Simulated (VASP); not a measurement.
# CsBr: relaxation of the cell

CsBr, Pm-3m (no. 221), 2 atoms in the cell. PBEsol; PAW potentials Cs_sv, Br (PBE set).

## Input

INCAR.step1:
```
SYSTEM = CsBr
PREC = Accurate ; ENCUT = 400
EDIFF = 1E-8 ; ISMEAR = 0
SIGMA = 0.02 ; LREAL = .False.
LASPH = .True. ; ALGO = Normal
NELM = 120 ; LWAVE = .False.
LCHARG = .False. ; GGA = PS
IBRION = 2 ; ISIF = 3
NSW = 60 ; EDIFFG = -0.005
KPAR = 2
```

INCAR.step2, as INCAR.step1 but for:
```
- IBRION = 2
- EDIFFG = -0.005
+ IBRION = 1
+ EDIFFG = -0.001
```

KPOINTS:
```
k-points
0
Gamma
  8 8 8
```

POSCAR.step1:
```
CsBr
1.0
    4.3256222200      0.0000000000      0.0000000000
    0.0000000000      4.3256222200      0.0000000000
    0.0000000000      0.0000000000      4.3256222200
Cs Br
1 1
Direct
    0.0000000000      0.0000000000      0.0000000000
    0.5000000000      0.5000000000      0.5000000000
```

Commands (each step's output is kept before the next begins):
```
cat potpaw_PBE.64/Cs_sv/POTCAR potpaw_PBE.64/Br/POTCAR > POTCAR
cp INCAR.step1 INCAR
cp POSCAR.step1 POSCAR
mpirun -np 2 vasp_std > vasp.out
cp CONTCAR POSCAR
cp INCAR.step2 INCAR
mpirun -np 2 vasp_std > vasp.out
```

## Result

- Volume (A^3): 76.533
- Pressure left (GPa): 0.00
- Ionic steps: 5
- SCF steps in all: 57

Ionic steps (each pass sets up its plane waves anew for its first cell):

| Pass | Step | Energy (eV) | Volume (A^3/atom) | Pressure (GPa) | SCF steps |
|---|---|---|---|---|---|
| 1 | 1 | -6.33685 | 40.4684 | -0.77 | 15 |
| 1 | 2 | -6.34527 | 39.3372 | -0.41 | 11 |
| 1 | 3 | -6.34805 | 38.3425 | -0.03 | 9 |
| 1 | 4 | -6.34807 | 38.2664 | 0.00 | 7 |
| 2 | 5 | -6.34711 | 38.2664 | -0.00 | 15 |

The volume after each pass is 38.2664, 38.2664 A^3/atom.

VASP 6.6.1 took 74 s on 2 cores (AMD EPYC 7R43 (Zen 3)), a shared host.
